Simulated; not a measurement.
BiRh under changes of volume

One of the cells (20.550 Å³/atom); the others are scaled copies at fixed shape and fractional positions:

```
CELL_PARAMETERS angstrom
4.09400 0.00000 0.00000
-2.04700 3.54551 0.00000
0.00000 0.00000 5.66300
ATOMIC_POSITIONS crystal
Bi 0.66667 0.33333 0.75000
Bi 0.33333 0.66667 0.25000
Rh 0.00000 0.00000 0.50000
Rh 0.00000 0.00000 0.00000
```

```yaml
Program: an electronic-structure code
Functional: PBEsol
Potentials_or_basis: all-electron LAPW, scalar-relativistic
Cutoff: 270 eV (chosen from the basis error)
Basis_error_allowed: 0.001 eV/atom
k_mesh: 8 × 8 × 5
Occupations: fermi-dirac, width 0.05 eV
Spin: no spin polarisation
```

| volume (Å³/atom) | energy over the lowest point (meV/atom) | pressure (GPa) |
| --- | --- | --- |
| 19.317 | 37.93 | 10.1 |
| 19.728 | 16.79 | 6.5 |
| 20.139 | 4.49 | 3.3 |
| 20.550 | 0.00 | 0.4 |
| 20.961 | 2.40 | -2.1 |
| 21.372 | 10.88 | -4.3 |
| 21.783 | ? | ? |

Question: What does the run at 21.783 Å³/atom give?

Answer: Energy over the lowest point 24.72 meV/atom; pressure -6.3 GPa.

Worked out: A Birch-Murnaghan fit of order 3 (a polynomial in V^(-2/3)) to the other rows has its minimum at 20.60 Å³/atom with B0 = V·E''(V) = 132 GPa and B' = 5.3 at fixed shape and positions, which overstates the stiffness. It gives 24.73 meV/atom at 21.783 Å³/atom, against the run's 24.72, and -dE/dV = -6.4 GPa, against -6.3.

Energies are extrapolated to zero smearing.

Run times: 7 timed runs behind this (PBEsol single point; inputs of 4 atoms) needed 48 to 55 s of wall time each (median 49 s), on 2 threads of AMD EPYC (Zen 3). Launch command: `dft run input.yaml --threads 2 --pin off --max-ram 8192MiB --backend cpu --events-out ev --progress --plain --runs-dir out`. The hosts were shared with other jobs. The program was a development build.
